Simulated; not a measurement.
## CrSe2 (C2/m): the held moment from field and pressure

The geometry is a structure from the Materials Project, held fixed and not relaxed.

Functional, mesh and filling: LDA, 11×11×3 k mesh, Fermi–Dirac smearing of 0.1 eV. PAW means the program on its default frozen-core files. Site moments are integrated in spheres about the atoms.

The run was typed so:

```yaml
crystal:
  lattice:
    - [2.9961682516, -1.72888699, 0.0]
    - [2.9961682516, 1.72888699, 0.0]
    - [-0.9536958509, 0.0, 11.7376397644]
  atoms:
    - { symbol: Cr, position: [0.0, 0.0, 0.0], spin: 3.0 }
    - { symbol: Se, position: [0.68672526, 0.68672526, 0.12704565] }
    - { symbol: Se, position: [0.31327474, 0.31327474, 0.87295435] }
magnetization:
  spin_polarized: true
kpoints:
  mp_grid: { grid: [11, 11, 3] }
scf:
  occupations: { method: fermi_dirac, width: 0.1 }
  lower_state_search: "off"
hamiltonian:
  xc: lda
  pseudopotentials: { kind: paw }
output:
  forces: true
  stress: true
  eigenvalues: true
  populations: true
  dos: { projected: true, de: 0.1, e_range: [-8, 5] }
  write_density: true
  write_potential: true
  elf: true
  volumetric_format: npy
```

Command: `dft run input.yaml --threads 2 --pin off --max-ram 6144MiB --backend cpu --events-out ev --progress --plain --runs-dir out`

The free run ends with 2.12 μB per cell. Further runs hold the cell's moment M by two Fermi levels; B is half their difference over μB, positive where the field raises M. Some of them:

```csv
M (μB/cell),B (T),ΔF over the free run (meV/cell),pressure (GPa)
1.06,-3066,204.0,-5.2
2.34,3748,28.0,-3.2
2.55,6233,89.4,-3.0
```

Another run of the series gave B (T) = -3861, ΔF over the free run (meV/cell) = 116.5, pressure (GPa) = -4.5. Which moment was held?
A. 2.87
B. 1.81
C. 0.53
D. 1.49

D. M (μB/cell) = 1.49.

Another run of the series gave B (T) = -1715, ΔF over the free run (meV/cell) = 277.6, pressure (GPa) = -5.8. Which moment was held?
A. 2.87
B. 0.53
C. 1.81
D. 1.49

B. M (μB/cell) = 0.53.

The whole series:

| M (μB/cell) | B (T) | ΔF over the free run (meV/cell) | pressure (GPa) |
| --- | --- | --- | --- |
| 0.53 | -1715 | 277.6 | -5.8 |
| 1.06 | -3066 | 204.0 | -5.2 |
| 1.49 | -3861 | 116.5 | -4.5 |
| 1.81 | -3630 | 45.2 | -4.0 |
| 2.34 | 3748 | 28.0 | -3.2 |
| 2.55 | 6233 | 89.4 | -3.0 |
| 2.87 | 8547 | 227.6 | -2.6 |

The PAW files were made with PBE; the program remakes their cores once for the run's functional and then keeps them frozen. The runs typed with the search for lower states off end where their start leads. These are results for the start and cell typed. The real compound can order otherwise, in a larger cell, or not at all, since semilocal functionals at zero temperature often overstate magnetism.

Timing: 8 timed runs behind this (inputs of 3 atoms) needed 18 to 35 s of wall time each (median 31 s), on 2 threads of Arm Neoverse V2. The hosts were shared, so the times are rough. The program was a development build.
